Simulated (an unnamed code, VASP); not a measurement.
GaP: VASP beside the unnamed code

Contents of INCAR:

```
  PREC = Accurate
  ENCUT = 520
  EDIFF = 1E-7
  ISMEAR = 0
  SIGMA = 0.05
  LREAL = False
  LASPH = True
  NELM = 100
  ALGO = Fast
  ISIF = 2
  LWAVE = False
  LCHARG = False
  GGA = PS
  NBANDS = 26
```

KPOINTS

```
Automatic mesh
0
Gamma
  9 9 9
```

File POSCAR:

```
GaP
1.0
    1.9430151755      1.1218003346      6.4308101003
   -1.9430151755      1.1218003346      6.4308101003
    0.0000000000     -2.2436006692      6.4308101003
Ga P
2 2
Direct
    0.4353720000      0.4353720000      0.4353720000
    0.5646280000      0.5646280000      0.5646280000
    0.0535014649      0.0535014649      0.0535014649
    0.9387234649      0.9387234649      0.9387234649
```

Input for the unnamed code:

```yaml
crystal:
  lattice:
    - [1.9430151755, 1.1218003346, 6.4308101003]
    - [-1.9430151755, 1.1218003346, 6.4308101003]
    - [0.0, -2.2436006692, 6.4308101003]
  atoms:
    - { symbol: Ga, position: [0.435372, 0.435372, 0.435372] }
    - { symbol: Ga, position: [0.564628, 0.564628, 0.564628] }
    - { symbol: P, position: [0.0535014649, 0.0535014649, 0.0535014649] }
    - { symbol: P, position: [0.9387234649, 0.9387234649, 0.9387234649] }
basis:
  ecutwfc: 420
kpoints:
  mp_grid: { grid: [9, 9, 9] }
hamiltonian:
  xc: pbesol
scf:
  occupations: { method: gaussian, width: 0.05 }
output:
  forces: true
  stress: true
  eigenvalues: true
```

Change from the starting cell: all P atoms moved +0.075 Å, as atom 3 towards its neighbour atom 4 (P) at 2.214 Å.

Alike in both runs: task single point; functional PBEsol; k mesh 9 × 9 × 9; occupations gaussian, width 0.05 eV; no spin polarisation.

```csv
,VASP,unnamed code
version,VASP 6.6.1,unnamed code
potentials or method,"VASP PAW PBE potentials, release 64 (Ga_d, P)","scalar-relativistic, plane waves, PAW"
plane-wave cutoff (eV),520,420
valence electrons in the cell,36,36
```

VASP gave:

- gap on the k mesh at the Fermi level (eV): 0.81
- least direct gap on the mesh (eV): 0.94
- pressure (GPa): -2.8
- largest component of the traceless stress (GPa): 0.15
- rms of the force components (eV/Å): 0.246

Which values does the unnamed code return?

gap on the k mesh at the Fermi level (eV): 0.80; least direct gap on the mesh (eV): 0.95; pressure (GPa): -2.8; largest component of the traceless stress (GPa): 0.16; rms of the force components (eV/Å): 0.247.

Atom by atom the forces differ by 0.006 eV/Å (rms over components).

Caveats: the PAW data sets were made with another functional, which shifts forces and pressure a little (VASP); an odd mesh through Γ misses points on the zone boundary, where band edges often lie.
